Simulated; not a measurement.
# Choice of functional: InRh

```
In Rh
1.0
     3.19600    0.00000    0.00000
     0.00000    3.19600    0.00000
     0.00000    0.00000    3.19600
In Rh
1 1
Direct
  0.50000 0.50000 0.50000
  0.00000 0.00000 0.00000
```

Atom numbers follow the list: In1, Rh2.

The geometry is COD entry 1539275, unchecked; take it as a test cell.

No spin–orbit coupling, which matters for the heavy atoms here.

One fixed cell is solved with several functionals by PAW (frozen-core files), scalar-relativistically. A positive pressure means that the functional wants a larger cell.

The PAW files were made with PBE; their cores are remade for each functional.

Sampling and basis: a Γ-centred 10×10×10 k mesh, Fermi–Dirac smearing of 0.03 eV, cutoff 420 eV, no spin polarisation.

Cutoffs: PBE 420 eV, LDA 420 eV, PBEsol 420 eV, r²SCAN 500 eV.

Q: Order the settings by the pressure that they give at this fixed cell, lowest first.
A. PBEsol
B. PBE
C. r²SCAN
D. LDA

A: D (-5.80 GPa), A (-1.09 GPa), C (1.35 GPa), B (6.41 GPa).

```json
{"setting": "PBE", "P (GPa)": "6.41", "lowest level at Γ above −25 eV, from the valence-band top or, without a gap, the Fermi level (eV)": "-15.07"}
{"setting": "LDA", "P (GPa)": "-5.80", "lowest level at Γ above −25 eV, from the valence-band top or, without a gap, the Fermi level (eV)": "-14.98"}
{"setting": "PBEsol", "P (GPa)": "-1.09", "lowest level at Γ above −25 eV, from the valence-band top or, without a gap, the Fermi level (eV)": "-14.97"}
{"setting": "r²SCAN", "P (GPa)": "1.35", "lowest level at Γ above −25 eV, from the valence-band top or, without a gap, the Fermi level (eV)": "-15.70"}
```

Cost: 4 timed runs behind this (inputs of 2 atoms) took 5.2 to 29 s of wall time each, on one thread (processor not recorded). The program was a development build.
